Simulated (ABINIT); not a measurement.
Input of an ABINIT 10.8.3 (patched build) run:

File run.abi:

```
# Pseudopotentials
pp_dirpath "./"
pseudos "Pt.GGA_PBE-JTH.xml, Te.GGA_PBE-JTH.xml"

# Structure
acell 7.0430703122 7.0430703122 7.0430703122 Angstrom
rprim
     0.2813497578     0.1624373584     0.9457570610
    -0.2813497578     0.1624373584     0.9457570610
     0.0000000000    -0.3248747168     0.9457570610
ntypat 2
znucl 78 52
natom 4
typat 1 1 2 2
xred
     0.1296666667     0.1296666667     0.1296666667
     0.8703333333     0.8703333333     0.8703333333
     0.4020000000     0.4020000000     0.4020000000
     0.5980000000     0.5980000000     0.5980000000

# Plane-wave basis
ecut 435.382180 eV
pawecutdg 32.0

# k points
kptopt 1
ngkpt 3 3 3
nshiftk 1
shiftk 0.0 0.0 0.0

# Exchange and correlation
ixc 11

# Bands and occupations
nband 20
occopt 3
tsmear 0.00183747

# SCF cycle
nstep 100
tolvrs 1.0e-9

# Output
iomode 3
prtwf 0
prtden 0
prteig 0
prtebands 0
enunit 1
```

Potentials or basis: JTH PAW PBE v2.0.

Run with:

```bash
$ abinit run.abi > log 2>&1
```

(1) Predict the band gap on the k mesh.

(2) Predict the largest force.

(3) What does it give for the pressure?

Answers

(1) none (metal or under the smearing width).

(2) 0.584 eV/Å.

(3) 6.7 GPa.

Caveat: the k mesh is coarse (spacing up to 0.62 Å⁻¹), so the values aren't converged.

The PBE single point behind this (4 atoms in its input) took 31 s of wall time on one thread of Arm Neoverse V1. The host was shared, so the time is rough.
